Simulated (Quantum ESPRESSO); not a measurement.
## TaSe2 under changes of volume

One of the cells (22.981 Å³/atom); the others are scaled copies at fixed shape and fractional positions:

```
Ta Se
1.0
     1.72425    0.99550    6.69404
    -1.72425    0.99550    6.69404
     0.00000   -1.99100    6.69404
Ta Se
1 2
Direct
  0.99994 0.99994 0.99994
  0.58417 0.58417 0.58417
  0.74889 0.74889 0.74889
```

Measurements of this composition are mostly on another form, of space group No. 194.

| Item | Value |
| --- | --- |
| Program | Quantum ESPRESSO 7.5 |
| Functional | PBEsol |
| Potentials or basis | GBRV 1.5 PBEsol |
| Cutoff | 762 eV |
| Density cutoff | 6095 eV |
| k mesh | 9 × 9 × 9 |
| Occupations | fermi-dirac, width 0.05 eV |
| Spin | no spin polarisation |

```csv
volume (Å³/atom),energy over the lowest point (meV/atom),pressure (GPa)
22.043,?,?
22.512,0.34,1.3
22.981,0.00,-1.0
23.449,6.04,-3.1
23.918,17.80,-4.9
```

**Question.** What does the run at 22.043 Å³/atom give?

**Answer.** Energy over the lowest point 7.80 meV/atom; pressure 3.9 GPa.

Worked out: A Birch-Murnaghan fit of order 2 (a polynomial in V^(-2/3)) to the other rows has its minimum at 22.77 Å³/atom with B0 = V·E''(V) = 111 GPa at fixed shape and positions, which overstates the stiffness. It gives 7.72 meV/atom at 22.043 Å³/atom, against the run's 7.80, and -dE/dV = 3.8 GPa, against 3.9.

Energies are extrapolated to zero smearing.

Time and hardware: 5 timed runs behind this (PBEsol single point; inputs of 3 atoms) took 4.6 to 5.7 min of wall time each (median 5.2 min), on 2 MPI ranks of AMD EPYC 7571. Launch command: `OMP_NUM_THREADS=1 mpirun -n 2 pw.x -nk 2 -in pw.in > pw.out`. The hosts were shared with other jobs.
